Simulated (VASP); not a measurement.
# SiRu (Pm-3m) in VASP: settings compared

Aim: see how the results for SiRu move with the level of theory and the settings. Levels: PBEsol, LDA, PBE. Tasks: relaxation of cell and atoms.

Program: VASP 6.6.1. These are calculated values, not measurements. Logs are shortened: lines on timing, memory, paths and dates and some standing lists are left out, and cuts for length are marked.

### Step 1. The structure

It takes space group Pm-3m (No. 221, cubic). Conventional cell: a = 2.916 Å, b = 2.916 Å, c = 2.916 Å, α = 90.00°, β = 90.00°, γ = 90.00°. Si (site symmetry m-3m) has 8 Ru at 2.53 Å as nearest neighbours. Ru (site symmetry m-3m) has 8 Si at 2.53 Å as nearest neighbours.

The cell comes from a database or a generator and needn't be the stable form of this composition.

### Step 2. Relaxation of cell and atoms, PBEsol

The input, INCAR:

```
PREC = Accurate ; ENCUT = 600
EDIFF = 1E-7 ; ISMEAR = 0
SIGMA = 0.1 ; LREAL = False
LASPH = True ; NELM = 100
ALGO = Normal ; ISIF = 3
LWAVE = False ; LCHARG = False
GGA = PS ; IBRION = 2
NSW = 90 ; EDIFFG = -0.005
```

The input, KPOINTS:

```
Automatic mesh
0
Gamma
  14 14 14
```

The input, POSCAR:

```
SiRu
1.0
    2.9161240700      0.0000000000      0.0000000000
    0.0000000000      2.9161240700      0.0000000000
    0.0000000000      0.0000000000      2.9161240700
Si Ru
1 1
Direct
    0.5000000000      0.5000000000      0.5000000000
    0.0000000000      0.0000000000      0.0000000000
```

Potentials or basis: VASP PAW PBE potentials, release 64 (Si, Ru_pv).

Run with:

```console
$ cat potpaw_PBE.64/Si/POTCAR potpaw_PBE.64/Ru_pv/POTCAR > POTCAR
$ mpirun -np 1 vasp_std > vasp.out
```

OUTCAR:

```text
PREC = Accurate
   ENCUT = 600
   EDIFF = 1E-7
   ISMEAR = 0
   LREAL = False
   LASPH = True
   NELM = 100
   ISIF = 3
   GGA = PS
   IBRION = 2
   NSW = 90
   EDIFFG = -0.005

 ion  position               nearest neighbor table
   1  0.500  0.500  0.500-   2 2.53   2 2.53   2 2.53   2 2.53   2 2.53   2 2.53   2 2.53   2 2.53

   2  0.000  0.000  0.000-   1 2.53   1 2.53   1 2.53   1 2.53   1 2.53   1 2.53   1 2.53   1 2.53

  LATTYP: Found a simple cubic cell.
 ALAT       =     2.9161240700

  Lattice vectors:

 A1 = (   2.9161240700,   0.0000000000,   0.0000000000)
 A2 = (   0.0000000000,   2.9161240700,   0.0000000000)
 A3 = (   0.0000000000,   0.0000000000,   2.9161240700)

Analysis of symmetry for initial positions (statically):
=====================================================================
 Subroutine PRICEL returns:
 Original cell was already a primitive cell.

 Routine SETGRP: Setting up the symmetry group for a
 simple cubic supercell.

 Subroutine GETGRP returns: Found 48 space group operations
 (whereof 48 operations were pure point group operations)
 out of a pool of 48 trial point group operations.

The static configuration has the point symmetry O_h .

Analysis of symmetry for dynamics (positions and initial velocities):
=====================================================================
 Subroutine PRICEL returns:
 Original cell was already a primitive cell.

 Routine SETGRP: Setting up the symmetry group for a
 simple cubic supercell.

 Subroutine GETGRP returns: Found 48 space group operations
 (whereof 48 operations were pure point group operations)
 out of a pool of 48 trial point group operations.

The dynamic configuration has the point symmetry O_h .

 Subroutine INISYM returns: Found 48 space group operations
 (whereof 48 operations are pure point group operations),
 and found     1 'primitive' translations

----------------------------------------------------------------------------------------

                                     Primitive cell

  volume of cell :      24.7981

  direct lattice vectors                    reciprocal lattice vectors
     2.916124070  0.000000000  0.000000000     0.342920938  0.000000000  0.000000000
     0.000000000  2.916124070  0.000000000     0.000000000  0.342920938  0.000000000
     0.000000000  0.000000000  2.916124070     0.000000000  0.000000000  0.342920938

  length of vectors
     2.916124070  2.916124070  2.916124070     0.342920938  0.342920938  0.342920938

  position of ions in fractional coordinates (direct lattice)
     0.500000000  0.500000000  0.500000000
     0.000000000  0.000000000  0.000000000

  ion indices of the primitive-cell ions
   primitive index   ion index
                 1           1
                 2           2

----------------------------------------------------------------------------------------

 KPOINTS: Automatic mesh

Automatic generation of k-mesh.
 Grid dimensions read from file:
 generate k-points for:   14   14   14

 Generating k-lattice:

  Cartesian coordinates                     Fractional coordinates (reciprocal lattice)
     0.024494353  0.000000000  0.000000000     0.071428571  0.000000000  0.000000000
     0.000000000  0.024494353  0.000000000     0.000000000  0.071428571  0.000000000
     0.000000000  0.000000000  0.024494353     0.000000000  0.000000000  0.071428571

  Length of vectors
     0.024494353  0.024494353  0.024494353

  Shift w.r.t. Gamma in fractional coordinates (k-lattice)
     0.000000000  0.000000000  0.000000000

 Subroutine IBZKPT returns following result:
 ===========================================

 Found    120 irreducible k-points:

 Following reciprocal coordinates:
            Coordinates               Weight
  0.000000  0.000000  0.000000      1.000000
  0.071429  0.000000  0.000000      6.000000
  0.142857  0.000000  0.000000      6.000000
  0.214286  0.000000  0.000000      6.000000
  0.285714  0.000000  0.000000      6.000000
  0.357143  0.000000  0.000000      6.000000
[... 16 lines left out ...]
  0.285714  0.214286  0.000000     24.000000
  0.357143  0.214286  0.000000     24.000000
 [... further k-points ...]
   k-points           NKPTS =    120   k-points in BZ     NKDIM =    120   number of bands    NBANDS=     13
   number of dos      NEDOS =    301   number of ions     NIONS =      2
   total plane-waves  NPLWV =  13824
   dimension x,y,z NGX =    24 NGY =   24 NGZ =   24
   dimension x,y,z NGXF=    48 NGYF=   48 NGZF=   48
   ions per type =               1   1
   NGX,Y,Z   is equivalent  to a cutoff of  13.68, 13.68, 13.68 a.u.
   NGXF,Y,Z  is equivalent  to a cutoff of  27.36, 27.36, 27.36 a.u.
 SYSTEM =  unknown system
   PREC   = accura    normal or accurate (medium, high low for compatibility)
   ISTART =      0    job   : 0-new  1-cont  2-samecut
   ICHARG =      2    charge: 1-file 2-atom 10-const
   ISPIN  =      1    spin polarized calculation?
   LNONCOLLINEAR =      F non collinear calculations
   LSORBIT =      F    spin-orbit coupling
   LASPH  =      T    aspherical Exc in radial PAW
   ENCUT  =  600.0 eV  44.10 Ry    6.64 a.u.   5.82  5.82  5.82*2*pi/ulx,y,z
   NELM   =    100;   NELMIN=  2; NELMDL= -5     # of ELM steps
   EDIFF  = 0.1E-06   stopping-criterion for ELM
   LREAL  =      F    real-space projection
   EDIFFG = -.5E-02   stopping-criterion for IOM
   NSW    =     90    number of steps for IOM
   IBRION =      2    ionic relax: 0-MD 1-quasi-New 2-CG
   NFREE  =      1    steps in history (QN), initial steepest desc. (CG)
   ISIF   =      3    stress and relaxation
   ISYM   =      2    0-nonsym 1-usesym 2-fastsym
   POTIM  = 0.5000    time-step for ionic-motion
   TEBEG  =    0.0;   TEEND  =   0.0 temperature during run
   PSTRESS=    0.0 pullay stress
   NELECT =      18.0000    total number of electrons
   NUPDOWN=      -1.0000    fix difference up-down
   EMIN   =  10.00;   EMAX   =-10.00  energy-range for DOS
   EFERMI =   0.00;   METHOD = LEGACY
   ISMEAR =     0;   SIGMA  =   0.10  broadening in eV -4-tet -1-fermi 0-gaus
   EFERMI_NEDOS =   21; number of points for ismear=-14 and -15
   IALGO  =     38    algorithm
   IMIX   =      4    mixing-type and parameters
     AMIX     =   0.40;   BMIX     =  1.00
     AMIX_MAG =   1.60;   BMIX_MAG =  1.00
  volume/ion in A,a.u.               =      12.40        83.67
  Fermi-wavevector in a.u.,A,eV,Ry     =   1.471272  2.780301 29.451737  2.164642
  Thomas-Fermi vector in A             =   2.586428
   LORBIT       =      0    0 simple, 1 ext, 2 COOP (PROOUT), +10 PAW based schemes
   GGA     = PS    functional components
   LHFCALC =     F    Hartree Fock is set to
   AEXX    =    0.0000 exact exchange contribution
   IVDW    =     0    specifies the selected vdW correction
   LEPSILON=     F    determine dielectric tensor
   LRPA    =     F    only Hartree local field effects (RPA)
 conjugate gradient relaxation of ions
 non-spin polarized calculation
 Gauss-broadening in eV      SIGMA  =   0.10
  energy-cutoff  :      600.00
  volume of cell :       24.80
 maximum number of plane-waves:       852
 NGX is ok and might be reduce to    24
   NGX = 11   NGY = 11   NGZ = 11

--------------------------------------- Ionic step        1  -------------------------------------------

 number of electron      18.0000002 magnetization

 Free energy of the ion-electron system (eV)
  ---------------------------------------------------
  ext. energy  EPLUGINS =         0.00000000
  ---------------------------------------------------
  free energy    TOTEN  =       -17.34922546 eV

  energy without entropy =      -17.34784128  energy(sigma->0) =      -17.34853337

------------------------ aborting loop because EDIFF is reached ----------------------------------------

  FORCE on cell =-STRESS in cart. coord.  units (eV):
  Direction    XX          YY          ZZ          XY          YZ          ZX
  --------------------------------------------------------------------------------------
  -------------------------------------------------------------------------------------
  Total       -0.2583877     -0.2583877     -0.2583877      0.0000000     -0.0000000     -0.0000000
  in kB      -16.6941513    -16.6941513    -16.6941513      0.0000000     -0.0000000     -0.0000000
  external PRESSURE =     -16.6941513 kB  Pullay stress =       0.0000000 kB
[... 57 lines left out ...]
  energy  without entropy=      -17.3452703314  energy(sigma->0) =      -17.34592460

--------------------------------------- Ionic step        3  -------------------------------------------

 number of electron      18.0000002 magnetization

 Free energy of the ion-electron system (eV)
  ---------------------------------------------------
  ext. energy  EPLUGINS =         0.00000000
  ---------------------------------------------------
  free energy    TOTEN  =       -17.35002266 eV

  energy without entropy =      -17.34865705  energy(sigma->0) =      -17.34933986

 E-fermi :  13.5295     XC(G=0): -13.3860

 val. band max:       13.5168999918   @ k =   0.5000   0.3571   0.2857
 cond. band min:      13.6050487442   @ k =   0.5000   0.5000   0.4286
 fundamental gap:      0.0881487524
 Fermi energy:        13.5294519879

 k-point     1 :       0.0000    0.0000    0.0000
  band No.  band energies     occupation
      1     -29.3614      2.00000
      2     -29.3614      2.00000
      3     -29.3614      2.00000
      4       0.1728      2.00000
      5       8.2316      2.00000
      6       8.2316      2.00000
      7      12.5515      2.00000
      8      12.5515      2.00000
      9      12.5515      2.00000
     10      16.1000      0.00000
     11      16.1000      0.00000
     12      16.1000      0.00000
     13      22.9047      0.00000
[... 353 lines left out ...]
 k-point    24 :       0.3571    0.2143    0.0000
  band No.  band energies     occupation
      1     -29.5836      2.00000
      2     -29.4499      2.00000
      3     -29.3303      2.00000
      4       3.0391      2.00000
      5       7.0507      2.00000
      6       9.0540      2.00000
      7      10.0886      2.00000
      8      10.6670      2.00000
      9      11.9035      2.00000
     10      14.4281      0.00000
     11      17.4661      0.00000
     12      20.5571      0.00000
     13      20.6905      0.00000

 [... further k-points ...]

------------------------ aborting loop because EDIFF is reached ----------------------------------------

  FORCE on cell =-STRESS in cart. coord.  units (eV):
  Direction    XX          YY          ZZ          XY          YZ          ZX
  --------------------------------------------------------------------------------------
  -------------------------------------------------------------------------------------
  Total        0.0002414      0.0002414      0.0002414     -0.0000000     -0.0000000     -0.0000000
  in kB        0.0156908      0.0156908      0.0156908     -0.0000000     -0.0000000     -0.0000000
  external PRESSURE =       0.0156908 kB  Pullay stress =       0.0000000 kB
[... 17 lines left out ...]
  FREE ENERGIE OF THE ION-ELECTRON SYSTEM (eV)
  ---------------------------------------------------
  free  energy   TOTEN  =       -17.3500226647 eV

  energy  without entropy=      -17.3486570539  energy(sigma->0) =      -17.34933986

 reached required accuracy - stopping structural energy minimisation
```

Run time: 39 s. Hardware: 1 thread of Intel Xeon Platinum 8488C (Sapphire Rapids), shared host; peak memory 0.17 GiB.

Results:

```yaml
Free_energy: -17.3500 eV
Relaxed_volume: 12.32 Å³/atom
Relaxed_cell: a = 2.910 Å, b = 2.910 Å, c = 2.910 Å, α = 90.00°, β = 90.00°, γ = 90.00°
Space_group_after_relaxing_to_0.05_Å: Pm-3m (No. 221)
Energy_gained_by_relaxing: 0.4 meV/atom
Ionic_steps: 3
Pressure_after_relaxing: 0.0 GPa
Band_gap_on_the_k_mesh: none (metal or under the smearing width)
```

Step by step:
```
step  energy change (eV)  largest force (eV/Å)  pressure (GPa)  volume (Å³)
   1              0.0000                0.0000           -1.67        24.80
   2              0.0026                0.0000            3.62        24.34
   3             -0.0008                0.0000            0.00        24.65
```

Final structure:
```
CELL_PARAMETERS angstrom
2.91019 0.00000 0.00000
0.00000 2.91019 0.00000
0.00000 0.00000 2.91019
ATOMIC_POSITIONS crystal
Si 0.50000 0.50000 0.50000
Ru 0.00000 0.00000 0.00000
```

Caveat: the PAW data sets were made with another functional, which shifts forces and pressure a little.

### Step 3. Relaxation of cell and atoms, LDA

INCAR, as its differences from that of step 2:

```diff
@@ -6,3 +6,3 @@
 LWAVE = False ; LCHARG = False
-GGA = PS ; IBRION = 2
-NSW = 90 ; EDIFFG = -0.005
+IBRION = 2 ; NSW = 90
+EDIFFG = -0.005
```

KPOINTS is that of step 2.

POSCAR is that of step 2.

Potentials or basis: VASP PAW LDA potentials, release 64 (Si, Ru_pv).

Run with:

```console
$ cat potpaw_LDA.64/Si/POTCAR potpaw_LDA.64/Ru_pv/POTCAR > POTCAR
$ mpirun -np 1 vasp_std > vasp.out
```

Wall time 40 s (1 thread of Intel Xeon Platinum 8488C (Sapphire Rapids), shared host); peak memory 0.17 GiB.

The run converged. Its results:

| Item | Value |
| --- | --- |
| Free energy | -18.0654 eV |
| Relaxed volume | 12.14 Å³/atom |
| Relaxed cell | a = 2.895 Å, b = 2.895 Å, c = 2.895 Å, α = 90.00°, β = 90.00°, γ = 90.00° |
| Space group after relaxing (to 0.05 Å) | Pm-3m (No. 221) |
| Energy gained by relaxing | 4.8 meV/atom |
| Ionic steps | 4 |
| Pressure after relaxing | 0.0 GPa |
| Band gap on the k mesh | none (metal or under the smearing width) |

Step by step:
| step | energy change (eV) | largest force (eV/Å) | pressure (GPa) | volume (Å³) |
| --- | --- | --- | --- | --- |
| 1 | 0.0000 | 0.0000 | -5.82 | 24.80 |
| 2 | 0.0358 | 0.0000 | 14.33 | 23.22 |
| 3 | -0.0097 | 0.0000 | -0.10 | 24.28 |
| 4 | -0.0097 | 0.0000 | 0.03 | 24.27 |

Final structure:
```
Si Ru
1.0
     2.89547    0.00000    0.00000
     0.00000    2.89547    0.00000
     0.00000    0.00000    2.89547
Si Ru
1 1
Direct
  0.50000 0.50000 0.50000
  0.00000 0.00000 0.00000
```

Levels at points of the mesh, in eV from the Fermi level:
| k point | band 6 | band 7 | band 8 | band 9 | band 10 | band 11 | band 12 | band 13 |
| --- | --- | --- | --- | --- | --- | --- | --- | --- |
| (0.00, 0.00, 0.00) | -5.41 | -1.00 | -1.00 | -1.00 | 2.57 | 2.57 | 2.57 | 9.47 |
| (0.50, 0.00, 0.00) | -4.40 | -3.52 | -3.52 | -0.64 | 1.13 | 5.33 | 8.96 | 8.96 |
| (0.50, 0.50, 0.00) | -4.38 | -4.38 | -2.65 | -2.65 | 0.62 | 3.38 | 4.47 | 5.90 |
| (0.50, 0.50, 0.50) | -7.37 | -3.28 | 0.73 | 0.73 | 2.74 | 2.74 | 2.74 | 6.57 |

### Step 4. Relaxation of cell and atoms, PBE

INCAR, as its differences from that of step 3:

```diff
@@ -6,3 +6,3 @@
 LWAVE = False ; LCHARG = False
-IBRION = 2 ; NSW = 90
-EDIFFG = -0.005
+GGA = PE ; IBRION = 2
+NSW = 90 ; EDIFFG = -0.005
```

KPOINTS is that of step 3.

POSCAR is that of step 3.

Potentials or basis: VASP PAW PBE potentials, release 64 (Si, Ru_pv).

Run with:

```console
$ cat potpaw_PBE.64/Si/POTCAR potpaw_PBE.64/Ru_pv/POTCAR > POTCAR
$ mpirun -np 1 vasp_std > vasp.out
```

It took 39 s on 1 thread of Intel Xeon Platinum 8488C (Sapphire Rapids), shared host; peak memory 0.18 GiB.

The run converged. Its results:

```
Free energy                            : -15.9087 eV
Relaxed volume                         : 12.65 Å³/atom
Relaxed cell                           : a = 2.936 Å, b = 2.936 Å, c = 2.936 Å, α = 90.00°, β = 90.00°, γ = 90.00°
Space group after relaxing (to 0.05 Å) : Pm-3m (No. 221)
Energy gained by relaxing              : 4.1 meV/atom
Ionic steps                            : 3
Pressure after relaxing                : -0.1 GPa
Band gap on the k mesh                 : none (metal or under the smearing width)
```

Step by step:
| step | energy change (eV) | largest force (eV/Å) | pressure (GPa) | volume (Å³) |
| --- | --- | --- | --- | --- |
| 1 | 0.0000 | 0.0000 | 5.37 | 24.80 |
| 2 | 0.0218 | 0.0000 | -9.08 | 26.32 |
| 3 | -0.0082 | 0.0000 | -0.05 | 25.31 |

Final structure:
```
Si Ru
1.0
     2.93593    0.00000    0.00000
     0.00000    2.93593    0.00000
     0.00000    0.00000    2.93593
Si Ru
1 1
Direct
  0.50000 0.50000 0.50000
  0.00000 0.00000 0.00000
```

Levels at points of the mesh, in eV from the Fermi level:
```csv
k point,band 5,band 6,band 7,band 8,band 9,band 10,band 11,band 12,band 13
"(0.00, 0.00, 0.00)",-5.04,-5.04,-0.93,-0.93,-0.93,2.54,2.54,2.54,9.29
"(0.50, 0.00, 0.00)",-8.22,-4.08,-3.31,-3.31,-0.61,1.09,5.44,8.63,8.63
"(0.50, 0.50, 0.00)",-4.47,-4.25,-4.25,-2.47,-2.47,0.61,3.09,4.31,5.81
"(0.50, 0.50, 0.50)",-7.00,-7.00,-3.34,0.71,0.71,2.74,2.74,2.74,6.23
```

### Step 5. The runs side by side

```csv
level,potentials or basis,gap on the mesh (eV),pressure (GPa),relaxed volume (Å³/atom)
PBEsol,"VASP PAW PBE potentials, release 64 (Si, Ru_pv)",none,0.0,12.32
LDA,"VASP PAW LDA potentials, release 64 (Si, Ru_pv)",none,0.0,12.14
PBE,"VASP PAW PBE potentials, release 64 (Si, Ru_pv)",none,-0.1,12.65
```

Alike in all rows: task relaxation of cell and atoms; no spin polarisation; cell relaxed; k mesh 14 × 14 × 14; cutoff (eV) 600; smearing gaussian 0.1 eV.

Caveats: the PAW data sets were made with another functional, which shifts forces and pressure a little (some runs).

Total energies depend on the potentials used, so only differences within one code and one set of settings carry meaning.
